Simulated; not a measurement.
**Sb: the effect of functional**

The system is Sb.

```
Sb
1.0
     0.00000    2.37124    2.37124
     2.37124    0.00000    2.37124
     2.37124    2.37124    0.00000
Sb
1
Direct
  0.00000 0.00000 0.00000
```

This isn't the form of Sb at room conditions, which is rhombohedral.

Alike in all runs:

```yaml
Program: an electronic-structure code
Task: band structure
Potentials_or_basis: all-electron LAPW, scalar-relativistic
Cutoff: 156 eV (chosen from the basis error)
Basis_error_allowed: 0.001 eV/atom
k_mesh: 10 × 10 × 10
Occupations: fermi-dirac, width 0.05 eV
Spin: no spin polarisation
```

| functional | pressure (GPa) |
| --- | --- |
| PBEsol | -1.2 |
| LDA | -2.3 |
| r2SCAN | ? |

What does the run with functional r2SCAN give?

Pressure 1.1 GPa.

Time and hardware: 3 timed runs behind this took 3.8 to 5.2 s of wall time each, on one thread of AMD EPYC 7R13 (Zen 3). The hosts were shared with other jobs. The program was a development build.
